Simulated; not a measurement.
BeB2C2 — field gradients at the nuclei

The cell is a computed structure from the Materials Project (it need not be an observed phase).

Space group Pmmn:1 (No. 59); a = 5.4340, b = 6.1330, c = 4.7015 Å.

| site | Wyckoff | site symmetry | x | y | z |
| --- | --- | --- | --- | --- | --- |
| Be | 4e | m.. | 0.5000 | 0.7967 | 0.1836 |
| B5 | 2b | mm2 | 0.0000 | 0.5000 | 0.4786 |
| B6 | 4f | .m. | 0.7483 | 0.5000 | 0.9918 |
| B7 | 2a | mm2 | 0.0000 | 0.0000 | 0.4993 |
| C13 | 4f | .m. | 0.2568 | 0.0000 | 0.3398 |
| C16 | 2a | mm2 | 0.5000 | 0.5000 | 0.1660 |
| C18 | 2b | mm2 | 0.5000 | 0.0000 | 0.8553 |

One atom of each set is listed.

Level of theory: DFT, PBE, plane waves and PAW, scalar-relativistic, 420 eV cutoff, Γ-centred 5×5×6 k-points, Fermi–Dirac smearing 0.02 eV.

C_Q = eQV_zz/h, which is 24.18 MHz for Q = 1 b and V_zz = 10²¹ V/m²; η = (V_xx − V_yy)/V_zz. ν_Q = 3|C_Q|/[2I(2I − 1)].

⁹Be: I = 3/2, Q = 52.88 mb; ¹⁰B: I = 3, Q = 84.59 mb. Quadrupole moments are those of Pyykkö's year-2017 table.

Q: Give the quadrupolar parameters of the distinct sites.

A: 

```csv
site,atoms,first shell,C_Q (MHz),η,ν_Q (MHz)
Be,4,4 C at 1.82–1.98 Å; also 2 C at 3.21 Å,-0.157,0.11,0.078
B5,2,"3 C at 1.57 Å, 2 Be at 2.02 Å",5.58,0.03,0.558
B6,4,"3 C at 1.54–1.58 Å, 2 Be at 2.03 Å",5.54,0.16,0.554
B7,2,3 C at 1.57–1.58 Å,7.66,0.11,0.766
```

At Be V_zz points along its shortest bond, to C (within 3°). At B7 V_zz stands upright on the plane through its three neighbours (within 1°).

C has no stable isotope with a ground-state quadrupole moment in the table, so these sites are left out.

With a gap of 0.4 eV on this mesh, small gradients can still move by 0.1 × 10²¹ V/m² or more as the k-mesh gets denser.

Time and hardware: the run behind this (20 atoms in its input) took 27 s on one thread of Intel Xeon Platinum 8375C (Ice Lake). Command: `dft run input.yaml --threads 1 --pin off --max-ram 2560MiB --backend cpu --events-out ev --progress --plain --runs-dir out`. The host was shared, so the time is rough. The program was a development build.
